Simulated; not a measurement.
**Property card for TlBi2**

The calculation used DFT PBE, scalar-relativistic, plane waves, PAW.

Plane waves to 420 eV, a k mesh through Γ of 9×9×12 on the computed 3-atom cell and Gaussian smearing (0.10 eV); no spin polarisation.

The structure is relaxed at this level of theory with its symmetry kept. Whether it is the stable form of this composition wasn't checked.

The structure is hexagonal, space group P6/mmm (No. 191). The conventional cell has a = 5.765 Å, b = 5.765 Å, c = 3.395 Å, α = 90.00°, β = 90.00°, γ = 120.00°. Tl (site symmetry 6/mmm) is surrounded by 2 Tl at 3.40 Å and 12 Bi at 3.74 Å. Around Bi (site symmetry -6m2) lie 5 Bi at 3.33 to 3.40 Å and 6 Tl at 3.74 Å.

```json
{"Volume per atom": "32.58 Å³", "Formation energy from the elements' standard states (uncorrected)": "-0.017 eV/atom", "Kohn–Sham band gap": "none (metal)", "Density of states at the Fermi level": "1.63 states/eV per cell", "Löwdin character within 0.5 eV of the Fermi level": "Bi 6p 66 %, Tl 6p 23 %", "Bader charges (e)": "Tl (1 in the cell) 0.10, Bi (2 in the cell) -0.05"}
```

Spin-orbit coupling is left out, which matters for the bands of heavy elements.

Time and hardware: 3 timed runs behind this (inputs of 2 to 3 atoms) took 9.3 to 48 s of wall time each, on one thread (processor not recorded). Of these: PBE single point, 48 s. The program was a development build.
